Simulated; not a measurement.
**TiCd: properties at the relaxed cell**

The task here is to estimate one member of a computed series from the others.

Computed with an electronic-structure code (DFT PBE, scalar-relativistic, plane waves, PAW, unless a step's input says otherwise).

1 further run of the same task is left out (set aside as unsound or not needed).

**The starting structure**

It takes space group P4/nmm (No. 129, tetragonal). Conventional cell: a = 2.907 Å, b = 2.907 Å, c = 9.089 Å, α = 90.00°, β = 90.00°, γ = 90.00°. Ti (site symmetry 4mm) is surrounded by 8 Ti at 2.84 to 2.91 Å and 4 Cd at 3.11 Å. Cd (site symmetry 4mm) is surrounded by 8 Cd at 2.91 to 3.21 Å and 4 Ti at 3.11 Å.

As a file:

```xyz
4
Lattice="2.9069 0.0000 0.0000 0.0000 2.9069 0.0000 0.0000 0.0000 9.0894" Properties=species:S:1:pos:R:3 pbc="T T T"
Ti    0.0000    1.4534    5.5231
Ti    1.4534    0.0000    3.5663
Cd    0.0000    1.4534    1.2305
Cd    1.4534    0.0000    7.8589
```

This cell was relaxed beforehand with the same method: volume 19.20 Å³/atom, gap on the mesh none (metal).

The first run:

File input.yaml:

```yaml
crystal:
  lattice:
    - [2.8775234354, 0.0, 0.0]
    - [0.0, 2.8775234354, 0.0]
    - [0.0, 0.0, 8.9975605364]
  atoms:
    - { symbol: Ti, position: [0.0, 0.5, 0.6076420744] }
    - { symbol: Ti, position: [0.5, 0.0, 0.3923579256] }
    - { symbol: Cd, position: [0.0, 0.5, 0.1353734113] }
    - { symbol: Cd, position: [0.5, 0.0, 0.8646265887] }
basis:
  ecutwfc: 420
kpoints:
  mp_grid: { grid: [14, 14, 6] }
hamiltonian:
  xc: pbe
scf:
  occupations: { method: gaussian, width: 0.1 }
output:
  forces: true
  stress: true
  eigenvalues: true
relax:
  adjacent_minimum: "off"
  f_tol: 0.01
  max_steps: 30
  cell: { stress_tol: 0.1, fix: [volume] }
```

On the command line:

```sh
$ dft run input.yaml --threads 1 --pin off --max-ram 2560MiB --backend cpu --events-out ev --progress --plain --runs-dir out
```

Among the steps run: Point at V/V0 = 0.97; The cell scaled to 1.03 of its volume; Volume × 0.94; Point at V/V0 = 1.06; The cell scaled to 0.91 of its volume; Point at V/V0 = 1.10; The cell scaled to 0.88 of its volume.

One table of the session follows, with a row left open; its other results are not shown here.

It belongs to the step «Energy against volume». 

```
volume (Å³/atom)  energy above the lowest point (meV/atom)  pressure (GPa)
          16.897                                      89.9           14.18
          17.473                                      47.4            9.63
          18.049                                         ?               ?
          18.625                                       4.7            2.66
          19.201                                       0.0            0.01
          19.777                                       3.9           -2.18
          20.353                                      14.9           -3.98
          21.121                                      38.5           -5.87
```

Q: Estimate the row for volume (Å³/atom) = 18.049 from the others.

Worked estimate for «energy above the lowest point (meV/atom)». A straight line through the neighbours (17.473, 47.4) and (18.625, 4.7) gives 47.4 + (4.7 − 47.4) × (18.049 − 17.473) / (18.625 − 17.473) = 26.1; a parabola fitted to 4 rows on both sides gives 19.8.

As computed: energy above the lowest point (meV/atom): 19.8; pressure (GPa): 5.82. In «energy above the lowest point (meV/atom)» the line misses by +6.3 and the parabola by 0.0.

Wall times with 4 atoms in the input, where recorded: PBE fixed-volume relaxation (7 runs), 56 to 90 s each; PBE cell relaxation, 82 s. They ran on one thread of AMD EPYC 7R13 (Zen 3). The times give a sense of scale, and aren't a controlled comparison. The hosts were shared with other jobs. The program was a development build.
